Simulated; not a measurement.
Clean, relaxed (110) surface of SnAs, space group Fm-3m (No. 225) (top face towards +c; atoms held fixed, by place in the list: 1, 2, 3, 4):

```yaml
crystal:
  lattice:
    - [4.10297, 0.00000, 0.00000]
    - [0.00000, 5.80248, 0.00000]
    - [0.00000, 0.00000, 23.15446]
  atoms:
    - { symbol: Sn, position: [0.50000, 0.50000, 0.36710] }
    - { symbol: As, position: [0.50000, 0.00000, 0.36710] }
    - { symbol: Sn, position: [0.00000, 0.00000, 0.45570] }
    - { symbol: As, position: [0.00000, 0.50000, 0.45570] }
    - { symbol: Sn, position: [0.50000, 0.50000, 0.55431] }
    - { symbol: As, position: [0.50000, 0.00000, 0.55082] }
    - { symbol: Sn, position: [0.00000, 0.00000, 0.63111] }
    - { symbol: As, position: [0.00000, 0.50000, 0.63460] }
```

Theory: DFT PBE, scalar-relativistic, plane waves, PAW. Cutoff 420 eV; k points 7×5×1 on the computed 8-atom cell (Γ-centred); Gaussian smearing, width 0.10 eV; no spin polarisation. The cell repeats along c with a dipole correction in the vacuum.

H (atom) is adsorbed on the top face, one adsorbate per 23.8 Å², and relaxed from 2 starting sites (fractions of a and b). E_ads counts from the clean slab and the free adsorbate (spin-polarised where it has unpaired electrons); negative means bound. Heights count from the highest slab atom after relaxation. Δφ is the top face's. Δp counts per cell along +c. Bonded neighbours lie within 1.25 times the sum of covalent radii (1.35 for H) and, on that scale, within 12 % of the closest. With the adsorbate the cell is lengthened along c to keep the vacuum.

```json
{"start": "top (As) at (0.00, 0.50)", "ends at": "(0.00, 0.50), 1 bonded neighbour (As)", "E_ads (eV)": "-2.08", "height (Å)": "1.54", "shortest contact": "H–As 1.54 Å", "Δφ (eV)": "-0.39", "Δp (e·Å)": "+0.059"}
{"start": "hollow (Sn-As) at (0.50, 0.25), 1.0 Å under the top layer", "ends at": "(0.50, 0.34), 1 bonded neighbour (Sn), largest slab move 1.1 Å", "E_ads (eV)": "-1.57", "height (Å)": "-2.95", "shortest contact": "H–Sn 1.79 Å", "Δφ (eV)": "-0.06", "Δp (e·Å)": "+0.023"}
```

Among the sites tried, the lowest end comes from the top (As) at (0.00, 0.50) start; other sites may lie lower.

Each end is the local minimum or symmetric point that its start leads to. Where slab atoms move by over 1 Å the face has restacked or been rebuilt, which that row's energy includes. The slab is only 6.2 Å thick, so the energies aren't converged with thickness.

For at least one of the starts the bottom face's work function also shifts by over 0.1 eV: the slab is too thin to screen the adsorbate, so the work functions aren't converged with thickness.

The adsorbed runs have no spin polarisation, so weakly bound open-shell ends lie too high.

Wall-clock times, where recorded: PBE cell relaxation (2 atoms), 14 s on 2 threads of Intel Xeon Platinum 8375C (Ice Lake); PBE single point, 23 s on one thread (processor not recorded); PBE relaxation (3 runs, 8 to 9 atoms), 1.8 to 15 min each on 2 threads (processor not recorded). Launch command of the longest: `dft run input.yaml --threads 2 --pin off --max-ram 6144MiB --backend cpu --events-out ev --progress --plain --runs-dir out`. This isn't a like-for-like benchmark. Some hosts were shared, and the program was a development build.
